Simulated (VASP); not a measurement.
The system is YSi.

```
CELL_PARAMETERS angstrom
2.14330 -5.28377 0.00000
2.14330 5.28377 0.00000
0.00000 0.00000 3.83365
ATOMIC_POSITIONS crystal
Y 0.14063 0.85937 0.75000
Y 0.85937 0.14063 0.25000
Si 0.42448 0.57552 0.75000
Si 0.57552 0.42448 0.25000
```

The cell is a database's computed one.

- Program: VASP 6.6.1
- Task: relaxation of cell and atoms
- Functional: PBE
- Dispersion: D3(BJ)
- Potentials or basis: VASP PAW PBE potentials, release 64 (Y_sv, Si)
- Cutoff: 600 eV
- k mesh: 10 × 10 × 12
- Occupations: gaussian, width 0.1 eV
- Spin: no spin polarisation

At the start: pressure -3.1 GPa; volume 21.71 Å³/atom.

Problem. Where does the relaxation end?

Solution. Over 8 steps the energy falls by 7.5 meV/atom and the volume is 20.97 Å³/atom (-3.4 %); space group Cmcm (No. 63, to 0.05 Å).

The path:
| step | energy change (eV) | largest force (eV/Å) | pressure (GPa) | volume (Å³) |
| --- | --- | --- | --- | --- |
| 1 | 0.0000 | 0.0770 | -3.08 | 86.83 |
| 2 | -0.0115 | 0.0747 | 2.71 | 81.70 |
| 3 | -0.0294 | 0.0733 | 0.02 | 83.89 |
| 4 | -0.0294 | 0.0732 | 0.09 | 83.83 |
| 5 | -0.0299 | 0.0287 | 0.08 | 83.82 |
| 6 | -0.0300 | 0.0101 | 0.07 | 83.82 |
| 7 | -0.0300 | 0.0040 | -0.06 | 83.94 |
| 8 | -0.0300 | 0.0047 | -0.01 | 83.90 |

Final structure:
```
Y Si
1.0
     2.11643   -5.21715    0.00000
     2.11643    5.21715    0.00000
     0.00000    0.00000    3.79899
Y Si
2 2
Cartesian
  2.1164 3.7475 2.8492
  2.1164 -3.7475 0.9497
  2.1164 0.7952 2.8492
  2.1164 -0.7952 0.9497
```

Caveat: pairwise dispersion overbinds metals, which lowers pressure and volume.

Cost: the PBE+D3(BJ) cell relaxation behind this (4 atoms in its input) took 18 min on one MPI rank of Intel Xeon Platinum 8559C (Emerald Rapids). Command: `mpirun -np 1 vasp_std > vasp.out`. The host was shared, so the time is rough.
